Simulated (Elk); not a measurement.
# Density of states of Na

```
CELL_PARAMETERS angstrom
-1.83592 1.83592 2.74833
1.83592 -1.83592 2.74833
1.83592 1.83592 -2.74833
ATOMIC_POSITIONS crystal
Na 0.00000 0.00000 0.00000
```

Structure from Materials Project entry mp-974920 (possibly hypothetical), not relaxed further.

Level of theory: DFT, PBE, all-electron APW+lo, Dirac cores, scalar-relativistic bands in Elk 11.2.3 with local patches.

The runs use a Γ-centred 13×13×13 k mesh, Fermi–Dirac smearing of 0.0544 eV, R·Kmax = 8 on the mean sphere radius, lmax = 10, no spin polarisation; local orbitals for empty d or f shells were added to the species files; no run of a second program bears this one out, and levels, gaps and moments can depend on Elk's basis and start.

States per eV and cell, averaged over 0.4 eV, from -3.6 to 3.9 eV, with energies (bin centres) from the Fermi level; empty bins are left out. The partial columns, the largest 3 alone, are parts inside the muffin-tin spheres by angular momentum, or the part between the spheres (interstitial), summed over atoms of an element.

| E (eV) | total | interstitial | Na s | Na p |
| --- | --- | --- | --- | --- |
| -3.5 | 0.01 | 0.01 | 0.00 | 0.00 |
| -3.1 | 0.07 | 0.07 | 0.01 | 0.00 |
| -2.7 | 0.17 | 0.15 | 0.02 | 0.00 |
| -2.3 | 0.23 | 0.20 | 0.03 | 0.00 |
| -2.0 | 0.28 | 0.24 | 0.03 | 0.01 |
| -1.6 | 0.32 | 0.28 | 0.03 | 0.01 |
| -1.2 | 0.36 | 0.32 | 0.03 | 0.01 |
| -0.8 | 0.40 | 0.35 | 0.03 | 0.01 |
| -0.4 | 0.44 | 0.38 | 0.03 | 0.02 |
| 0.0 | 0.49 | 0.44 | 0.03 | 0.02 |
| 0.4 | 0.56 | 0.50 | 0.03 | 0.03 |
| 0.7 | 0.54 | 0.48 | 0.03 | 0.03 |
| 1.1 | 0.51 | 0.45 | 0.02 | 0.03 |
| 1.5 | 0.56 | 0.50 | 0.03 | 0.03 |
| 1.9 | 0.57 | 0.50 | 0.03 | 0.03 |
| 2.3 | 0.56 | 0.49 | 0.03 | 0.03 |
| 2.7 | 0.71 | 0.63 | 0.03 | 0.04 |
| 3.1 | 0.71 | 0.63 | 0.03 | 0.04 |
| 3.4 | 0.61 | 0.54 | 0.02 | 0.04 |
| 3.8 | 0.68 | 0.60 | 0.03 | 0.04 |

Q: Which of the resolved shells contributes most within 0.3 eV of the Fermi level?

A: Na s, with 6 % of all states there; Na p follows with 5 %.

Timing: the Elk run behind this needed 36 s on one thread of Intel Xeon 6975P-C (Granite Rapids). The command was `OMP_NUM_THREADS=1 elk`. The host was shared with other jobs.
